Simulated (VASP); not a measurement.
# Core levels, initial state: k mesh in 8 materials

VASP 6.6.1, core levels, initial state. Wanted: core level below the reference within 0.02 eV.

How a row was found: one setting at a time is tightened, the rest of the input stays as it is, and the loosest value from which all tighter runs agree with the tightest within half of the tolerance is taken.

| Material | Functional | k mesh (largest spacing, 1/Å) |
|---|---|---|
| Sb (R-3m) | PBEsol | 13 × 13 × 13 (0.14) |
| GaSb (F-43m) | LDA | 7 × 7 × 7 (0.25) |
| GaAs (F-43m) | PBEsol | 7 × 7 × 7 (0.27) |
| Si (Fd-3m) | PBE | 7 × 7 × 7 (0.29) |
| MgO (Fm-3m) | LDA | 6 × 6 × 6 (0.43) |
| ZnO (P6_3mc) | PBE | 5 × 5 × 3 (0.45) |
| RbCl (Fm-3m) | PBEsol | 3 × 3 × 3 (0.55) |
| C (Fd-3m) | LDA | 5 × 5 × 5 (0.61) |

The spacing is the largest over the three reciprocal axes, with the factor 2π.

## The tuned input of one series: Sb (R-3m), core levels, initial state

PBEsol, core levels, initial state; PAW potentials Sb (PBE set).

INCAR:
```
GGA = PS
PREC = Accurate
ENCUT = 200
EDIFF = 1E-4
LREAL = False
LASPH = True
ALGO = Normal
NELM = 120
LWAVE = False
LCHARG = False
ISMEAR = 0
SIGMA = 0.02
ICORELEVEL = 1
KPAR = 2
```

KPOINTS:
```
Automatic mesh
0
Gamma
  13 13 13
  0 0 0
```

POSCAR:
```
Sb
1.0
    2.1542000000      1.2437279499      3.7580000000
   -2.1542000000      1.2437279499      3.7580000000
    0.0000000000     -2.4874558998      3.7580000000
Sb
2
Direct
    0.7665100000      0.7665100000      0.7665100000
    0.2334900000      0.2334900000      0.2334900000
```

Commands:
```
cat potpaw_PBE.64/Sb/POTCAR > POTCAR
mpirun -np 2 vasp_std > vasp.out
```

Wall-clock times: LDA relaxation (3 runs, 2 atoms), 52 s to 8 min each on 2 MPI ranks; PBEsol relaxation (3 runs, 2 atoms), 2.2 to 5.9 min each on 2 MPI ranks; PBE relaxation (2 runs, 2 to 4 atoms), 51 s to 4.9 min each on 2 to 4 MPI ranks. They ran on various AMD EPYC and Intel Xeon processors. Each time covers all that its run computed. The hosts were shared with other jobs.
